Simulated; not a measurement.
Run times of several calculations on SiC with Nb replacing Si

SiC with Nb replacing Si, cell charge +1. Cell: 48 atoms, space group P3m1, a = 6.190 Å, b = 6.190 Å, c = 15.170 Å, α = 90.00°, β = 90.00°, γ = 120.00°.

All runs are DFT with the program on 1 thread of Arm Neoverse V1 (aarch64; 8 cores open to the job, memory cap 3.0 GiB, no GPU), a shared host.

Problem. Rank the runs by wall time, shortest first.
A. single point at relaxed positions, r2SCAN, 500 eV, 4×4×2 k-points, smearing 0.01 eV
B. single point, PBE, 420 eV, 4×4×2 k-points, smearing 0.01 eV
C. relaxation of the ions, PBE, 420 eV, 4×4×2 k-points, smearing 0.01 eV

Solution. B (96 s, 1 GiB), A (3 min, 1.9 GiB), C (4.4 min, 1.2 GiB).
